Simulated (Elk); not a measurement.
## Deep levels in W

```yaml
crystal:
  lattice:
    - [-1.58516, 1.58516, 1.58516]
    - [1.58516, -1.58516, 1.58516]
    - [1.58516, 1.58516, -1.58516]
  atoms:
    - { symbol: W, position: [0.00000, 0.00000, 0.00000] }
```

Structure from Materials Project entry mp-91 (possibly hypothetical), not relaxed further.

Level of theory: DFT, PBE, all-electron APW+lo, Dirac cores, scalar-relativistic bands in Elk 11.2.3 with local patches.

The runs use a Γ-centred 13×13×13 k mesh, Fermi–Dirac smearing of 0.0544 eV, R·Kmax = 8 on the mean sphere radius, lmax = 10, no spin polarisation; no run of a second program bears this one out, and levels, gaps and moments can depend on Elk's basis and start.

Levels are Kohn–Sham eigenvalues in eV below the Fermi level. Cores are solved by the Dirac equation on point nuclei, without Breit or QED terms; the bands are scalar-relativistic. These are initial-state values: measured binding energies are usually larger (except deep s levels of the heaviest atoms), while splittings and shifts carry over better.

W (sphere radius 2.39 bohr, 71.64 e inside): 1s 69396.3, 2s 11965.6, 2p1/2 11441.0, 2p3/2 10088.1, 3s 2752.0, 3p1/2 2518.7, 3p3/2 2226.1, 3d3/2 1833.76, 3d5/2 1770.14, 4s 563.94, 4p1/2 467.19, 4p3/2 399.39, 4d3/2 240.65, 4d5/2 228.15

**Question.** What are the spin–orbit splittings of the core shells of W?

**Answer.** 2p 1352.9 eV, 3p 292.6 eV, 3d 63.6 eV, 4p 67.8 eV, 4d 12.5 eV.

Shifts from these values (positive: deeper below the Fermi level) under changes of the run:

```tsv
change	W 1s (eV)	W 4d5/2 (eV)
volume scaled by 0.97	-0.07	-0.06
functional PBEsol	?	?
volume scaled by 0.94	-0.16	-0.13
volume scaled by 0.98	-0.05	-0.04
volume scaled by 1.01	+0.02	+0.02
volume scaled by 1.04	+0.08	+0.06
volume scaled by 0.96	-0.10	-0.08
volume scaled by 0.99	-0.02	-0.02
volume scaled by 1.02	+0.04	+0.03
volume scaled by 1.06	+0.12	+0.09
```

**Question.** Give the missing entry: row "functional PBEsol", column "W 1s (eV)".

**Answer.** -25.68.

**Question.** Give the missing entry: row "functional PBEsol", column "W 4d5/2 (eV)".

**Answer.** -0.22.

Cost: 11 timed runs behind this took 29 to 48 s of wall time each (median 34 s), on one thread of Arm Neoverse N1 (where recorded). Some hosts were shared with other jobs.
